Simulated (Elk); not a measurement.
Dy: equation of state with PBE

The system is Dy.

```
CELL_PARAMETERS angstrom
-2.00038 2.00038 2.00038
2.00038 -2.00038 2.00038
2.00038 2.00038 -2.00038
ATOMIC_POSITIONS crystal
Dy 0.00000 0.00000 0.00000
```

This isn't the form of Dy at room conditions, which is hcp.

| Property | Result |
| --- | --- |
| Program | Elk 11.2.3 (patched build) |
| Task | equation of state |
| Functional | PBE |
| Potentials or basis | APW+lo converged |
| rgkmax | 10 |
| k mesh | 9 × 9 × 9 |
| Occupations | fermi-dirac, width 0.05 eV |
| Spin | collinear spin, ferromagnetic start |
| Seed fields in the spheres | [5.0] a.u. |

| Item | Value |
| --- | --- |
| Equilibrium volume | 34.68 Å³/atom (rough: see the caveat) |
| Bulk modulus | 20 GPa (rough) |

Energy against volume, from the lowest point:
| volume (Å³/atom) | energy (meV/atom) |
| --- | --- |
| 30.097 | 48.79 |
| 30.738 | 34.30 |
| 31.378 | 22.96 |
| 32.018 | 14.08 |
| 32.659 | 7.18 |
| 33.299 | 2.70 |
| 33.939 | 0.00 |

All runs of the series together: 6.3 min on 4 threads of Arm Neoverse V1, with other jobs on the host.

Caveat: the minimum lies near or beyond the end of the volumes run; no other magnetic states were tried; the magnetic or orbital state may not be the lowest. The state reached can hang on the start; a lower one may exist.
